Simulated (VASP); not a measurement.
# AlAs (F-43m) in VASP: a series of runs, part 2 of 2

VASP 6.6.1. Earlier steps stand in the parts before.

## 5. Relaxation of cell and atoms, HSE06

Input file POSCAR:

```
AlAs
1.0
    0.0000000000      2.8304000000      2.8304000000
    2.8304000000      0.0000000000      2.8304000000
    2.8304000000      2.8304000000      0.0000000000
As Al
1 1
Direct
    0.7500000000      0.7500000000      0.7500000000
    0.0000000000      0.0000000000      0.0000000000
```

Input file INCAR.step1:

```
PREC = Accurate
ENCUT = 600
EDIFF = 1E-5
ISMEAR = -1
SIGMA = 0.05
LREAL = False
LASPH = True
NELM = 100
ALGO = Normal
LWAVE = True
LCHARG = False
GGA = PE
```

Input file INCAR.step2:

```
PREC = Accurate
ENCUT = 600
EDIFF = 1E-7
ISMEAR = -1
SIGMA = 0.05
LREAL = False
LASPH = True
NELM = 100
ALGO = Normal
ISIF = 3
LWAVE = False
LCHARG = False
GGA = PE
LHFCALC = True
HFSCREEN = 0.2
PRECFOCK = Normal
IBRION = 2
NSW = 40
EDIFFG = -0.01
ISTART = 1
```

Input file KPOINTS:

```
Automatic mesh
0
Gamma
  4 4 4
```

Potentials or basis: VASP PAW PBE potentials, release 64 (As, Al).

Command:

```console
$ cat potpaw_PBE.64/As/POTCAR potpaw_PBE.64/Al/POTCAR > POTCAR
$ cp INCAR.step1 INCAR
$ mpirun -np 1 vasp_std > vasp.out
$ cp INCAR.step2 INCAR
$ mpirun -np 1 vasp_std > vasp.out
```

OUTCAR:

```text
PREC = Accurate
   ENCUT = 600
   EDIFF = 1E-7
   ISMEAR = -1
   LREAL = False
   LASPH = True
   NELM = 100
   ISIF = 3
   GGA = PE
   LHFCALC = True
   HFSCREEN = 0.2
   PRECFOCK = Normal
   IBRION = 2
   NSW = 40
   EDIFFG = -0.01
   ISTART = 1

 ion  position               nearest neighbor table
   1  0.750  0.750  0.750-   2 2.45   2 2.45   2 2.45   2 2.45
   2  0.000  0.000  0.000-   1 2.45   1 2.45   1 2.45   1 2.45

  LATTYP: Found a face centered cubic cell.
 ALAT       =     5.6608000000

  Lattice vectors:

 A1 = (   0.0000000000,   2.8304000000,   2.8304000000)
 A2 = (   2.8304000000,   0.0000000000,   2.8304000000)
 A3 = (   2.8304000000,   2.8304000000,   0.0000000000)

Analysis of symmetry for initial positions (statically):
=====================================================================
 Subroutine PRICEL returns:
 Original cell was already a primitive cell.

 Routine SETGRP: Setting up the symmetry group for a
 face centered cubic supercell.

 Subroutine GETGRP returns: Found 24 space group operations
 (whereof 24 operations were pure point group operations)
 out of a pool of 48 trial point group operations.

The static configuration has the point symmetry T_d .

Analysis of symmetry for dynamics (positions and initial velocities):
=====================================================================
 Subroutine PRICEL returns:
 Original cell was already a primitive cell.

 Routine SETGRP: Setting up the symmetry group for a
 face centered cubic supercell.

 Subroutine GETGRP returns: Found 24 space group operations
 (whereof 24 operations were pure point group operations)
 out of a pool of 48 trial point group operations.

The dynamic configuration has the point symmetry T_d .

 Subroutine INISYM returns: Found 24 space group operations
 (whereof 24 operations are pure point group operations),
 and found     1 'primitive' translations

[... 94 lines left out ...]
   IALGO  =     38    algorithm
   IMIX   =      1    mixing-type and parameters
     AMIX     =   0.40;   BMIX     =  1.00
     AMIX_MAG =   1.60;   BMIX_MAG =  1.00
  volume/ion in A,a.u.               =      22.67       153.02
  Fermi-wavevector in a.u.,A,eV,Ry     =   0.918150  1.735052 11.469706  0.843000
  Thomas-Fermi vector in A             =   2.043199
   LORBIT       =      0    0 simple, 1 ext, 2 COOP (PROOUT), +10 PAW based schemes
   GGA     = PE    functional components
   LHFCALC =     T    Hartree Fock is set to
   PRECFOCK=normal    Normal, Fast or Accurate (Low or Medium for compatibility)
   ENCUT4O =  -1.0   cutoff for four orbital integrals eV
   NKREDX  =     1    reduce k-point grid by
   NKREDY  =     1    reduce k-point grid by
   NKREDZ  =     1    reduce k-point grid by
   AEXX    =    0.2500 exact exchange contribution
   HFSCREEN=    0.2000 screening length (either q_TF or 0.3 A-1)
   HFSCREENC=   0.2000 screening length for correlation (either q_TF or 0.3 A-1)
   ENCUTFOCK=  -1.0 apply spherical cutoff to Coloumb kernel
   IVDW    =     0    specifies the selected vdW correction
   LEPSILON=     F    determine dielectric tensor
   LRPA    =     F    only Hartree local field effects (RPA)
 conjugate gradient relaxation of ions
 non-spin polarized calculation
  energy-cutoff  :      600.00
  volume of cell :       45.35
 maximum number of plane-waves:      1540
  NGX = 24; NGY = 24; NGZ = 24

--------------------------------------- Ionic step        1  -------------------------------------------

 number of electron       8.0000001 magnetization

 Free energy of the ion-electron system (eV)
  ---------------------------------------------------
  ext. energy  EPLUGINS =         0.00000000
  ---------------------------------------------------
  free energy    TOTEN  =       -10.90086080 eV

  energy without entropy =      -10.90086080  energy(sigma->0) =      -10.90086080

------------------------ aborting loop because EDIFF is reached ----------------------------------------

  FORCE on cell =-STRESS in cart. coord.  units (eV):
  Direction    XX          YY          ZZ          XY          YZ          ZX
  --------------------------------------------------------------------------------------
  -------------------------------------------------------------------------------------
  Total        0.2622082      0.2622082      0.2622082      0.0000000     -0.0000000      0.0000000
  in kB        9.2636770      9.2636770      9.2636770      0.0000000     -0.0000000      0.0000000
  external PRESSURE =       9.2636770 kB  Pullay stress =       0.0000000 kB
[... 59 lines left out ...]
--------------------------------------- Ionic step        3  -------------------------------------------

 number of electron       8.0000001 magnetization

 Free energy of the ion-electron system (eV)
  ---------------------------------------------------
  ext. energy  EPLUGINS =         0.00000000
  ---------------------------------------------------
  free energy    TOTEN  =       -10.90240399 eV

  energy without entropy =      -10.90240399  energy(sigma->0) =      -10.90240399

 E-fermi :   4.4299     XC(G=0):  -7.4890

 val. band max:        3.3333281606   @ k =   0.0000   0.0000   0.0000
 cond. band min:       5.4700264220   @ k =   0.5000   0.5000   0.0000
 fundamental gap:      2.1366982614
 Fermi energy:         4.4299245224

 k-point     1 :       0.0000    0.0000    0.0000
  band No.  band energies     occupation
      1      -9.6624      2.00000
      2       3.3333      2.00000
      3       3.3333      2.00000
      4       3.3333      2.00000
      5       6.2161      0.00000
      6       8.4803      0.00000
      7       8.4803      0.00000
      8       8.4803      0.00000
[... 104 lines left out ...]
  FREE ENERGIE OF THE ION-ELECTRON SYSTEM (eV)
  ---------------------------------------------------
  free  energy   TOTEN  =       -10.9024039938 eV

  energy  without entropy=      -10.9024039936  energy(sigma->0) =      -10.90240399

 reached required accuracy - stopping structural energy minimisation
```

OUTCAR.step1:

```text
PREC = Accurate
   ENCUT = 600
   EDIFF = 1E-5
   ISMEAR = -1
   LREAL = False
[... 290 lines left out ...]
      4.24560      4.24560      4.24560        -0.000000     -0.000000      0.000000
      0.00000      0.00000      0.00000         0.000000      0.000000     -0.000000
 -----------------------------------------------------------------------------------
    total drift:                                0.000000      0.000000      0.000000

  FREE ENERGIE OF THE ION-ELECTRON SYSTEM (eV)
  ---------------------------------------------------
  free  energy   TOTEN  =        -9.2578362558 eV

  energy  without entropy=       -9.2578361500  energy(sigma->0) =       -9.25783620
```

Wall time 2 min (1 thread of Intel Xeon 6975P-C (Granite Rapids), shared host); peak memory 0.29 GiB.

Results:

```yaml
Free_energy: -10.9024 eV
Relaxed_volume: 22.94 Å³/atom
Relaxed_cell: a = 4.019 Å, b = 4.019 Å, c = 4.019 Å, α = 60.00°, β = 60.00°, γ = 60.00°
Space_group_after_relaxing_to_0.05_Å: F-43m (No. 216)
Energy_gained_by_relaxing: 0.8 meV/atom
Ionic_steps: 3
Pressure_after_relaxing: 0.0 GPa
Band_gap_on_the_k_mesh: 2.14 eV, indirect (least direct gap 2.88 eV)
```

The path:
| step | energy change (eV) | largest force (eV/Å) | pressure (GPa) | volume (Å³) |
| --- | --- | --- | --- | --- |
| 1 | 0.0000 | 0.0000 | 0.93 | 45.35 |
| 2 | -0.0010 | 0.0000 | -0.53 | 46.22 |
| 3 | -0.0015 | 0.0000 | 0.00 | 45.89 |

Final structure:
```cif
data_structure
_symmetry_space_group_name_H-M 'P 1'
_symmetry_Int_Tables_number 1
_cell_length_a 4.0186
_cell_length_b 4.0186
_cell_length_c 4.0186
_cell_angle_alpha 60.000
_cell_angle_beta 60.000
_cell_angle_gamma 60.000
_cell_volume 45.89
loop_
_atom_site_label
_atom_site_type_symbol
_atom_site_fract_x
_atom_site_fract_y
_atom_site_fract_z
_atom_site_occupancy
As1 As 0.75000 0.75000 0.75000 1
Al1 Al 0.00000 0.00000 0.00000 1
```

Caveat: the k mesh is coarse (spacing up to 0.48 Å⁻¹), so the values aren't converged, least of all with exact exchange; the PAW data sets were made with another functional, which shifts forces and pressure a little.

## 6. Single point, HSE06, spin-orbit coupling, no magnetisation

POSCAR is that of step 5.

Input file INCAR.step1:

```
SYSTEM = AlAs
ALGO = Normal
EDIFF = 1E-5
ENCUT = 520
GGA = PE
GGA_COMPAT = .FALSE.
ISIF = 2
ISMEAR = -1
LASPH = .TRUE.
LORBIT = 11
LREAL = .FALSE.
LSORBIT = .TRUE.
LWAVE = .TRUE.
MAGMOM = 0 0 0 0 0 0
NBANDS = 20
NELM = 100
PREC = Accurate
SIGMA = 0.05
```

Input file INCAR.step2:

```
SYSTEM = AlAs
ALGO = Normal
EDIFF = 1E-6
ENCUT = 520
GGA = PE
GGA_COMPAT = .FALSE.
HFSCREEN = 0.2
ISIF = 2
ISMEAR = -1
ISTART = 1
LASPH = .TRUE.
LCHARG = .TRUE.
LHFCALC = .TRUE.
LORBIT = 11
LREAL = .FALSE.
LSORBIT = .TRUE.
LVHAR = .TRUE.
LWAVE = .FALSE.
MAGMOM = 0 0 0 0 0 0
NBANDS = 20
NELM = 100
PREC = Accurate
PRECFOCK = Normal
SIGMA = 0.05
```

Input file KPOINTS:

```
k-points
0
G
  4 4 4
  0 0 0
```

Potentials or basis: VASP PAW PBE potentials, release 64 (As, Al).

Command:

```console
$ cat potpaw_PBE.64/As/POTCAR potpaw_PBE.64/Al/POTCAR > POTCAR
$ cp INCAR.step1 INCAR
$ mpirun -np 1 vasp_ncl > vasp.out
$ cp INCAR.step2 INCAR
$ mpirun -np 1 vasp_ncl > vasp.out
```

OUTCAR:

```text
SYSTEM = AlAs
   EDIFF = 1E-6
   ENCUT = 520
   GGA = PE
   HFSCREEN = 0.2
   ISIF = 2
   ISMEAR = -1
   ISTART = 1
   LASPH = .TRUE.
   LHFCALC = .TRUE.
   LORBIT = 11
   LREAL = .FALSE.
   LSORBIT = .TRUE.
   NELM = 100
   PREC = Accurate
   PRECFOCK = Normal

 ion  position               nearest neighbor table
   1  0.750  0.750  0.750-   2 2.45   2 2.45   2 2.45   2 2.45
   2  0.000  0.000  0.000-   1 2.45   1 2.45   1 2.45   1 2.45

  LATTYP: Found a face centered cubic cell.
 ALAT       =     5.6608000000

  Lattice vectors:

 A1 = (   0.0000000000,   2.8304000000,   2.8304000000)
 A2 = (   2.8304000000,   0.0000000000,   2.8304000000)
 A3 = (   2.8304000000,   2.8304000000,   0.0000000000)

Analysis of symmetry for initial positions (statically):
=====================================================================
 Subroutine PRICEL returns:
 Original cell was already a primitive cell.

 Routine SETGRP: Setting up the symmetry group for a
 face centered cubic supercell.

 Subroutine GETGRP returns: Found 24 space group operations
 (whereof 24 operations were pure point group operations)
 out of a pool of 48 trial point group operations.

The static configuration has the point symmetry T_d .

Analysis of symmetry for dynamics (positions and initial velocities):
=====================================================================
 Subroutine PRICEL returns:
 Original cell was already a primitive cell.

 Routine SETGRP: Setting up the symmetry group for a
 face centered cubic supercell.

 Subroutine GETGRP returns: Found 24 space group operations
 (whereof 24 operations were pure point group operations)
 out of a pool of 48 trial point group operations.

The dynamic configuration has the point symmetry T_d .

Analysis of structural, dynamic, and magnetic symmetry:
=====================================================================
 Subroutine PRICEL returns:
 Original cell was already a primitive cell.

 Routine SETGRP: Setting up the symmetry group for a
 face centered cubic supercell.

 Subroutine GETGRP returns: Found 24 space group operations
 (whereof 24 operations were pure point group operations)
 out of a pool of 48 trial point group operations.

The overall configuration has the point symmetry T_d .

 Subroutine INISYM returns: Found 24 space group operations
 (whereof 24 operations are pure point group operations),
 and found     1 'primitive' translations

----------------------------------------------------------------------------------------

                                     Primitive cell

  volume of cell :      45.3496

  direct lattice vectors                    reciprocal lattice vectors
     0.000000000  2.830400000  2.830400000    -0.176653477  0.176653477  0.176653477
     2.830400000  0.000000000  2.830400000     0.176653477 -0.176653477  0.176653477
     2.830400000  2.830400000  0.000000000     0.176653477  0.176653477 -0.176653477

  length of vectors
     4.002790067  4.002790067  4.002790067     0.305972797  0.305972797  0.305972797

  position of ions in fractional coordinates (direct lattice)
     0.750000000  0.750000000  0.750000000
     0.000000000  0.000000000  0.000000000

  ion indices of the primitive-cell ions
[... 117 lines left out ...]

 E-fermi :   4.5470     XC(G=0):  -7.5254

 val. band max:        3.5349539842   @ k =   0.0000   0.0000   0.0000
 cond. band min:       5.5485093774   @ k =   0.5000   0.5000   0.0000
 fundamental gap:      2.0135553932
 Fermi energy:         4.5470025631

 k-point     1 :       0.0000    0.0000    0.0000
  band No.  band energies     occupation
      1      -9.6346      1.00000
      2      -9.6346      1.00000
      3       3.2196      1.00000
      4       3.2196      1.00000
      5       3.5350      1.00000
      6       3.5350      1.00000
[... 219 lines left out ...]
     19      17.0435      0.00000
     20      17.0443      0.00000

------------------------ aborting loop because EDIFF is reached ----------------------------------------

  FORCE on cell =-STRESS in cart. coord.  units (eV):
  Direction    XX          YY          ZZ          XY          YZ          ZX
  --------------------------------------------------------------------------------------
  -------------------------------------------------------------------------------------
  Total        0.2619033      0.2619033      0.2619033      0.0000000      0.0000000      0.0000000
  in kB        9.2529034      9.2529034      9.2529034      0.0000000      0.0000000      0.0000000
  external PRESSURE =       9.2529034 kB  Pullay stress =       0.0000000 kB

 VOLUME and BASIS-vectors are now :
 -----------------------------------------------------------------------------
  energy-cutoff  :      520.00
  volume of cell :       45.35
      direct lattice vectors                 reciprocal lattice vectors
     0.000000000  2.830400000  2.830400000    -0.176653477  0.176653477  0.176653477
     2.830400000  0.000000000  2.830400000     0.176653477 -0.176653477  0.176653477
     2.830400000  2.830400000  0.000000000     0.176653477  0.176653477 -0.176653477

 POSITION                                       TOTAL-FORCE (eV/Angst)
 -----------------------------------------------------------------------------------
      4.24560      4.24560      4.24560         0.000000      0.000000      0.000000
      0.00000      0.00000      0.00000        -0.000000     -0.000000     -0.000000
 -----------------------------------------------------------------------------------
    total drift:                                0.000000      0.000001     -0.000000

  FREE ENERGIE OF THE ION-ELECTRON SYSTEM (eV)
  ---------------------------------------------------
  free  energy   TOTEN  =       -10.9116755883 eV

  energy  without entropy=      -10.9116755880  energy(sigma->0) =      -10.91167559

 Spin-Orbit-Coupling matrix elements

 Ion:    1  E_soc:     -0.0218084
 l=   1
     0.0000000    -0.0036258    -0.0036258
    -0.0036258     0.0000000    -0.0036258
    -0.0036258    -0.0036258     0.0000000
 l=   2
     0.0000000    -0.0000050     0.0000000    -0.0000050    -0.0000040
    -0.0000050     0.0000000    -0.0000030    -0.0000050    -0.0000010
     0.0000000    -0.0000030     0.0000000    -0.0000030     0.0000000
    -0.0000050    -0.0000050    -0.0000030     0.0000000    -0.0000010
    -0.0000040    -0.0000010     0.0000000    -0.0000010     0.0000000
 l=   3
     0.0000000     0.0000000     0.0000000     0.0000000     0.0000000     0.0000000     0.0000000
     0.0000000     0.0000000     0.0000000     0.0000000     0.0000000     0.0000000     0.0000000
     0.0000000     0.0000000     0.0000000     0.0000000     0.0000000     0.0000000     0.0000000
     0.0000000     0.0000000     0.0000000     0.0000000     0.0000000     0.0000000     0.0000000
     0.0000000     0.0000000     0.0000000     0.0000000     0.0000000     0.0000000     0.0000000
     0.0000000     0.0000000     0.0000000     0.0000000     0.0000000     0.0000000     0.0000000
     0.0000000     0.0000000     0.0000000     0.0000000     0.0000000     0.0000000     0.0000000

 Ion:    2  E_soc:     -0.0001515
 l=   1
     0.0000000    -0.0000252    -0.0000252
    -0.0000252     0.0000000    -0.0000252
    -0.0000252    -0.0000252     0.0000000
 l=   2
     0.0000000     0.0000000     0.0000000     0.0000000     0.0000000
     0.0000000     0.0000000     0.0000000     0.0000000     0.0000000
     0.0000000     0.0000000     0.0000000     0.0000000     0.0000000
     0.0000000     0.0000000     0.0000000     0.0000000     0.0000000
     0.0000000     0.0000000     0.0000000     0.0000000     0.0000000
 l=   3
     0.0000000     0.0000000     0.0000000     0.0000000     0.0000000     0.0000000     0.0000000
     0.0000000     0.0000000     0.0000000     0.0000000     0.0000000     0.0000000     0.0000000
     0.0000000     0.0000000     0.0000000     0.0000000     0.0000000     0.0000000     0.0000000
     0.0000000     0.0000000     0.0000000     0.0000000     0.0000000     0.0000000     0.0000000
     0.0000000     0.0000000     0.0000000     0.0000000     0.0000000     0.0000000     0.0000000
     0.0000000     0.0000000     0.0000000     0.0000000     0.0000000     0.0000000     0.0000000
     0.0000000     0.0000000     0.0000000     0.0000000     0.0000000     0.0000000     0.0000000

 total charge

# of ion       s       p       d       tot
------------------------------------------
    1        1.198   1.746   0.025   2.969
    2        0.451   0.387   0.000   0.838
--------------------------------------------------
tot          1.649   2.133   0.025   3.807

 magnetization (x)

# of ion       s       p       d       tot
------------------------------------------
    1       -0.000  -0.000   0.000  -0.000
    2       -0.000   0.000   0.000  -0.000
--------------------------------------------------
tot         -0.000  -0.000   0.000  -0.000

 magnetization (y)

# of ion       s       p       d       tot
------------------------------------------
    1        0.000   0.000   0.000   0.000
    2        0.000   0.000   0.000   0.000
--------------------------------------------------
tot          0.000   0.000   0.000   0.000

 magnetization (z)

# of ion       s       p       d       tot
------------------------------------------
    1       -0.000   0.000  -0.000   0.000
    2        0.000   0.000   0.000   0.000
--------------------------------------------------
tot          0.000   0.000  -0.000   0.000
```

It took 4.6 min on 1 thread of Intel Xeon 6975P-C (Granite Rapids), shared host; peak memory 0.39 GiB.

Results:

```yaml
Free_energy: -10.9117 eV
Pressure: 0.9 GPa
Valence_electrons_inside_the_program's_atomic_spheres: As 2.97; Al 0.84
```

Caveat: the k mesh is coarse (spacing up to 0.48 Å⁻¹), so the values aren't converged, least of all with exact exchange; the PAW data sets were made with another functional, which shifts forces and pressure a little.

## 7. The runs side by side

| task | level | potentials or basis | spin | cell | k mesh | cutoff (eV) | smearing | grid for exact exchange (PRECFOCK) | screening parameter | mesh quality | gap on the mesh (eV) | pressure (GPa) |
| --- | --- | --- | --- | --- | --- | --- | --- | --- | --- | --- | --- | --- |
| atomic charges | LDA | VASP PAW LDA potentials, release 64 (As, Al) | off | as given | 8 × 8 × 8 | 520 | gaussian 0.02 eV | - | - | not flagged | 1.34 | -0.9 |
| electron localisation function | LDA | VASP PAW LDA potentials, release 64 (As, Al) | off | as given | 8 × 8 × 8 | 520 | gaussian 0.02 eV | - | - | not flagged | 1.34 | -0.9 |
| single point | PBE | VASP PAW PBE potentials, release 64 (As, Al) | off | as given | 8 × 8 × 8 | 520 | gaussian 0.017 eV | - | - | not flagged | 1.43 | 2.8 |
| relaxation of cell and atoms | HSE06 | VASP PAW PBE potentials, release 64 (As, Al) | off | relaxed | 4 × 4 × 4 | 600 | fermi-dirac 0.05 eV | Normal | 0.2 1/A | coarse | 2.14 | 0.0 |
| single point | HSE06 | VASP PAW PBE potentials, release 64 (As, Al) | SOC, no magnetisation | as given | 4 × 4 × 4 | 520 | fermi-dirac 0.05 eV | Normal | 0.2 1/A | coarse | - | 0.9 |

Caveats: some runs use coarse meshes; the PAW data sets were made with another functional, which shifts forces and pressure a little (some runs).

Total energies depend on the potentials used, so only differences within one code and one set of settings carry meaning.
